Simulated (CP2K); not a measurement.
# TiTe (P6_3/mmc) in CP2K: reference runs, part 2 of 3

CP2K 2026.2. The steps go on from the part before.

**3. Single point, PBE (atoms moved at random, drawn with an rms of 0.05 Å)**

The input, tite_scf.inp:

```
&GLOBAL
  PROJECT tite_scf
  RUN_TYPE ENERGY_FORCE
  PRINT_LEVEL LOW
&END GLOBAL
&FORCE_EVAL
  METHOD QS
  STRESS_TENSOR ANALYTICAL
  &DFT
    BASIS_SET_FILE_NAME BASIS_MOLOPT_UZH
    POTENTIAL_FILE_NAME POTENTIAL_UZH
    &MGRID
      CUTOFF 450
      REL_CUTOFF 60
      NGRIDS 4
    &END MGRID
    &QS
      METHOD GPW
      EPS_DEFAULT 1.0E-10
    &END QS
    &KPOINTS
      SCHEME MONKHORST-PACK 8 8 4
      GAMMA_CENTERED T
      SYMMETRY T
      SYMMETRY_BACKEND SPGLIB
    &END KPOINTS
    &SCF
      SCF_GUESS ATOMIC
      EPS_SCF 1.0E-6
      MAX_SCF 100
      ADDED_MOS 20
      CHOLESKY OFF
      EPS_EIGVAL 1.0E-7
      &DIAGONALIZATION ON
        ALGORITHM STANDARD
      &END DIAGONALIZATION
      &MIXING ON
        METHOD BROYDEN_MIXING
        ALPHA 0.4
        BETA 1.5
        NBUFFER 8
      &END MIXING
      &SMEAR ON
        METHOD FERMI_DIRAC
        ELECTRONIC_TEMPERATURE [K] 580.226
      &END SMEAR
    &END SCF
    &XC
      &XC_FUNCTIONAL PBE
      &END XC_FUNCTIONAL
    &END XC
    &PRINT
      &KPOINTS ON
      &END KPOINTS
      &MULLIKEN ON
      &END MULLIKEN
      &MO ON
        ENERGIES T
        OCCUPATION_NUMBERS T
        &EACH
          QS_SCF 0
        &END EACH
        ADD_LAST NUMERIC
      &END MO
      &LOWDIN ON
      &END LOWDIN
      &HIRSHFELD ON
        SHAPE_FUNCTION DENSITY
      &END HIRSHFELD
    &END PRINT
  &END DFT
  &SUBSYS
    &CELL
      A 3.8420000000 0.0000000000 0.0000000000
      B -1.9210000000 3.3272696013 0.0000000000
      C 0.0000000000 0.0000000000 6.4030000000
      PERIODIC XYZ
    &END CELL
    &COORD
      Te  1.9647603800 1.1090321944 4.8434148870
      Te  0.0248788710 2.2164772813 1.5772573930
      Ti  0.0152008730 0.0110964441 3.1929199800
      Ti  -0.0356018930 -0.0064183031 0.0083495120
    &END COORD
    &KIND Te
      BASIS_SET TZVP-MOLOPT-PBE-GTH-q6
      POTENTIAL GTH-PBE-q6
    &END KIND
    &KIND Ti
      BASIS_SET TZVP-MOLOPT-PBE-GTH-q12
      POTENTIAL GTH-PBE-q12
    &END KIND
    &PRINT
      &ATOMIC_COORDINATES ON
      &END ATOMIC_COORDINATES
      &CELL ON
      &END CELL
      &SYMMETRY ON
      &END SYMMETRY
    &END PRINT
  &END SUBSYS
  &PRINT
    &FORCES ON
    &END FORCES
    &STRESS_TENSOR ON
    &END STRESS_TENSOR
  &END PRINT
&END FORCE_EVAL
```

Potentials or basis: POTENTIAL_UZH Te GTH-PBE-q6, Ti GTH-PBE-q12; TZVP-MOLOPT-PBE-GTH basis.

On the command line:

```sh
$ OMP_NUM_THREADS=1 cp2k.psmp -i tite_scf.inp -o tite_scf.out
```

tite_scf.out:

```text

 CP2K| version string:                                       CP2K version 2026.2
 CP2K| Input file name                                              tite_scf.inp

 GLOBAL| Force Environment number                                              1
 GLOBAL| Basis set file name                                    BASIS_MOLOPT_UZH
 GLOBAL| Potential file name                                       POTENTIAL_UZH
 GLOBAL| MM Potential file name                                     MM_POTENTIAL
 GLOBAL| Coordinate file name                                      __STD_INPUT__
 GLOBAL| Method name                                                        CP2K
 GLOBAL| Project name                                                   tite_scf
 GLOBAL| Run type                                                   ENERGY_FORCE
 GLOBAL| FFT library                                                       FFTW3
[... 6 lines left out ...]
 GLOBAL| Total number of message passing processes                             1
 GLOBAL| Number of threads for this process                                    1
 GLOBAL| CPU model name                     Intel(R) Xeon(R) Processor @ 2.70GHz

[... 833 lines left out ...]
       4     Ti       2         13.902326                             -1.902326
 # Total charge                             36.000000                  0.000000

 ENERGY| Total FORCE_EVAL ( QS ) energy [hartree]           -132.530882646355565

 FORCES| Atomic forces [hartree/bohr]
 FORCES|   Atom     x               y               z               |f|
 FORCES|      1 -8.68088295E-03  8.41746039E-04 -1.09797593E-02   1.40221746E-02
 FORCES|      2 -4.97588364E-03  2.11773498E-04  8.50112872E-03   9.85258624E-03
 FORCES|      3  1.17327145E-03 -2.12379320E-03  2.69805991E-03   3.62857972E-03
 FORCES|      4  1.25116244E-02  1.08427695E-03 -9.21685921E-04   1.25922956E-02
 FORCES| Sum     2.81293136E-05  1.40032883E-05 -7.02256634E-04
 FORCES| Total atomic force                                       7.02959266E-04

 STRESS| Analytical stress tensor [bar]
 STRESS|                        x                   y                   z
 STRESS|      x        7.61080554971E+04  -3.23438598451E+03   2.64060685414E+02
 STRESS|      y       -3.23438598451E+03   7.58582830856E+04  -1.55113801582E+03
 STRESS|      z        2.64060685414E+02  -1.55113801582E+03   1.29429241084E+05
 STRESS| 1/3 Trace                                             9.37985265556E+04
 STRESS| Determinant                                           7.45710449792E+14

 STRESS| Eigenvectors and eigenvalues of the analytical stress tensor [bar]
 STRESS|                        1                   2                   3
 STRESS| Eigenvalues   7.27308968414E+04   7.91881630908E+04   1.29476519735E+05
 STRESS|      x           0.690905685421      0.722913645920      0.006722677722
 STRESS|      y           0.722755324658     -0.690481698908     -0.029321735141
 STRESS|      z           0.016555196521     -0.025117404635      0.999547418311
```

Results:

```
Free energy            : -3606.3487 eV
Pressure               : 9.4 GPa
Largest force          : 0.721 eV/Å
Band gap on the k mesh : none (metal or under the smearing width)
Mulliken charges       : Te +0.38, +0.39; Ti -0.33, -0.44 e
Hirshfeld charges      : Te +0.00; Ti +0.00, -0.01 e
```

Forces on the atoms (eV/Å):
```
Te  -0.446  0.043 -0.565
Te  -0.256  0.011  0.437
Ti   0.060 -0.109  0.139
Ti   0.643  0.056 -0.047
```

Stress tensor (GPa, compression positive):
```
 7.61 -0.32  0.03
-0.32  7.59 -0.16
 0.03 -0.16 12.94
```

Caveat: Mulliken charges move with the basis; with these potentials and basis sets, volumes of gold and of layered tellurides can stand 1.5 % and more from those of plane-wave programs; the basis of atomic orbitals isn't converged, which shifts pressures, moduli and gaps. The run has no spin-orbit coupling, so splittings on Te are missing.

**4. Single point, PBE, 20.46 Å³/atom**

The input, tite_eos.inp:

```
&GLOBAL
  PROJECT tite_eos
  RUN_TYPE ENERGY_FORCE
  PRINT_LEVEL LOW
&END GLOBAL
&FORCE_EVAL
  METHOD QS
  STRESS_TENSOR ANALYTICAL
  &DFT
    BASIS_SET_FILE_NAME BASIS_MOLOPT_UZH
    POTENTIAL_FILE_NAME POTENTIAL_UZH
    &MGRID
      CUTOFF 450
      REL_CUTOFF 60
      NGRIDS 5
    &END MGRID
    &QS
      METHOD GPW
      EPS_DEFAULT 1.0E-10
    &END QS
    &KPOINTS
      SCHEME MONKHORST-PACK 8 8 4
      GAMMA_CENTERED T
      SYMMETRY T
      SYMMETRY_BACKEND SPGLIB
    &END KPOINTS
    &SCF
      SCF_GUESS ATOMIC
      EPS_SCF 1.0E-6
      MAX_SCF 100
      ADDED_MOS 20
      CHOLESKY OFF
      EPS_EIGVAL 1.0E-7
      &DIAGONALIZATION ON
        ALGORITHM STANDARD
      &END DIAGONALIZATION
      &MIXING ON
        METHOD BROYDEN_MIXING
        ALPHA 0.4
        BETA 1.5
        NBUFFER 8
      &END MIXING
      &SMEAR ON
        METHOD FERMI_DIRAC
        ELECTRONIC_TEMPERATURE [K] 580.226
      &END SMEAR
    &END SCF
    &XC
      &XC_FUNCTIONAL
        &GGA_X_PBE
        &END GGA_X_PBE
        &GGA_C_PBE
        &END GGA_C_PBE
      &END XC_FUNCTIONAL
    &END XC
    &PRINT
      &KPOINTS ON
      &END KPOINTS
      &MULLIKEN ON
      &END MULLIKEN
      &MO ON
        ENERGIES T
        OCCUPATION_NUMBERS T
        &EACH
          QS_SCF 0
        &END EACH
        ADD_LAST NUMERIC
      &END MO
    &END PRINT
  &END DFT
  &SUBSYS
    &CELL
      A 3.8420000000 0.0000000000 0.0000000000
      B -1.9210000000 3.3272696013 0.0000000000
      C 0.0000000000 0.0000000000 6.4030000000
      PERIODIC XYZ
    &END CELL
    &COORD
      Te  1.9210000002 1.1090898670 4.8022500000
      Te  -0.0000000002 2.2181797343 1.6007500000
      Ti  0.0000000000 0.0000000000 3.2015000000
      Ti  0.0000000000 0.0000000000 0.0000000000
    &END COORD
    &KIND Te
      BASIS_SET TZVP-MOLOPT-PBE-GTH-q6
      POTENTIAL GTH-PBE-q6
    &END KIND
    &KIND Ti
      BASIS_SET TZVP-MOLOPT-PBE-GTH-q12
      POTENTIAL GTH-PBE-q12
    &END KIND
    &PRINT
      &ATOMIC_COORDINATES ON
      &END ATOMIC_COORDINATES
      &CELL ON
      &END CELL
      &SYMMETRY ON
      &END SYMMETRY
    &END PRINT
  &END SUBSYS
  &PRINT
    &FORCES ON
    &END FORCES
    &STRESS_TENSOR ON
    &END STRESS_TENSOR
  &END PRINT
&END FORCE_EVAL
```

On the command line:

```sh
$ OMP_NUM_THREADS=1 cp2k.psmp -i tite_eos.inp -o tite_eos.out
```

It converged, with:

| Property | Result |
| --- | --- |
| Free energy | -3606.3899 eV |
| Pressure | 9.1 GPa |
| Band gap on the k mesh | none (metal or under the smearing width) |
| Mulliken charges | Te +0.39; Ti -0.39 e |

Caveat: Mulliken charges move with the basis; with these potentials and basis sets, volumes of gold and of layered tellurides can stand 1.5 % and more from those of plane-wave programs; the basis of atomic orbitals isn't converged, which shifts pressures, moduli and gaps.

**5. Single point, PBE, 20.05 Å³/atom (volume scaled by 0.98)**

Edit tite_eos.inp of step 4 so:

```diff
@@ -11,2 +11,3 @@
     POTENTIAL_FILE_NAME POTENTIAL_UZH
+    WFN_RESTART_FILE_NAME previous-RESTART.kp
     &MGRID
@@ -27,3 +28,3 @@
     &SCF
-      SCF_GUESS ATOMIC
+      SCF_GUESS RESTART
       EPS_SCF 1.0E-6
@@ -72,5 +73,5 @@
     &CELL
-      A 3.8420000000 0.0000000000 0.0000000000
-      B -1.9210000000 3.3272696013 0.0000000000
-      C 0.0000000000 0.0000000000 6.4030000000
+      A 3.8162139882 0.0000000000 0.0000000000
+      B -1.9081069941 3.3049382600 0.0000000000
+      C 0.0000000000 0.0000000000 6.3600255508
       PERIODIC XYZ
@@ -78,5 +79,5 @@
     &COORD
-      Te  1.9210000002 1.1090898670 4.8022500000
-      Te  -0.0000000002 2.2181797343 1.6007500000
-      Ti  0.0000000000 0.0000000000 3.2015000000
+      Te  1.9081069943 1.1016460866 4.7700191631
+      Te  -0.0000000002 2.2032921734 1.5900063877
+      Ti  0.0000000000 0.0000000000 3.1800127754
       Ti  0.0000000000 0.0000000000 0.0000000000
```

On the command line:

```sh
$ OMP_NUM_THREADS=1 cp2k.psmp -i tite_eos.inp -o tite_eos.out
```

Results (log left out):

```
Free energy            : -3606.2834 eV
Pressure               : 11.7 GPa
Band gap on the k mesh : none (metal or under the smearing width)
Mulliken charges       : Te +0.42; Ti -0.42 e
```

Caveat: Mulliken charges move with the basis; with these potentials and basis sets, volumes of gold and of layered tellurides can stand 1.5 % and more from those of plane-wave programs; the basis of atomic orbitals isn't converged, which shifts pressures, moduli and gaps.

(Continued in part 3 of 3.)
